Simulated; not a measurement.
Crystal: LuNi2B2C.

```xyz
6
Lattice="-1.7330 1.7330 5.2732 1.7330 -1.7330 5.2732 1.7330 1.7330 -5.2732" Properties=species:S:1:pos:R:3 pbc="T T T"
Lu    0.0000    0.0000    0.0000
Ni    1.7330    0.0000    2.6366
Ni    0.0000    1.7330    2.6366
C     0.0000    0.0000    5.2732
B     0.0000    0.0000    6.7600
B     0.0000    0.0000    3.7863
```

The cell is a database's computed one.

Base run:

| Item | Value |
| --- | --- |
| Program | unnamed code |
| Functional | PBE |
| Potentials or basis | built-in PAW |
| Cutoff | 420 eV (not typed: the program's choice for these potentials) |
| k mesh | 9 × 9 × 9 |
| Occupations | fermi-dirac, width 0.05 eV |
| Spin | collinear spin, ferromagnetic start |
| Starting moments | [0.0, 1.5, 1.5, 0.0, 0.0, 0.0] μB |
| Fixed moment | 3 μB |

Its results: pressure 5.3 GPa; site moments Lu +0.15; Ni +0.80; C +0.10; B +0.06 μB; largest force 0.879 eV/Å.

Problem. After a change of settings the same cell gave: pressure 4.2 GPa; site moments Lu +0.12; Ni +0.69; C +0.08; B +0.05 μB; largest force 0.676 eV/Å. Which change was it?
A. fixed moment from 3 μB to 1.5 μB; moments at the start from [0.0, 1.5, 1.5, 0.0, 0.0, 0.0] to [0.0, 0.75, 0.75, 0.0, 0.0, 0.0]
B. fixed moment from 3 μB to 4 μB; moments at the start from [0.0, 1.5, 1.5, 0.0, 0.0, 0.0] to [0.0, 2.0, 2.0, 0.0, 0.0, 0.0]
C. fixed moment from 3 μB to 2.5 μB; moments at the start from [0.0, 1.5, 1.5, 0.0, 0.0, 0.0] to [0.0, 1.25, 1.25, 0.0, 0.0, 0.0]
D. fixed moment from 3 μB to 2 μB; moments at the start from [0.0, 1.5, 1.5, 0.0, 0.0, 0.0] to [0.0, 1.0, 1.0, 0.0, 0.0, 0.0]

Solution. C.

Caveats: the total moment is fixed, so each spin has its own Fermi level; the thresholds are loose for stress.

Time and hardware: 6 timed runs behind this (PBE single point; inputs of 6 atoms) took 18 to 28 s of wall time each (median 23 s), on 2 threads of Arm Neoverse V2. Launch command: `dft run input.yaml --threads 2 --pin off --max-ram 5632MiB --backend cpu --events-out ev --progress --plain --runs-dir out`. The hosts were shared, and the program was a development build.
